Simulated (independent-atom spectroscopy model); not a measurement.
Model calculation of the refractive index n = 1 − δ + i β from Henke atomic scattering factors, independent atoms; the tables cover 30 eV to 30 keV.

The intended calculation: BaCu₂As₂, density 6.581 g/cm³, photon energy 1740 eV.

Question: This was typed. What does the program do?

```yaml
formula: BaCu2As2
density: 6.581   # g/cm3
photon_energy: 5   # eV
```

Answer: It refuses the input: photon energy outside the tables. The typed 5 eV is below 30 eV. The sound input gives δ = 3.532e-04 and β = 1.334e-04.
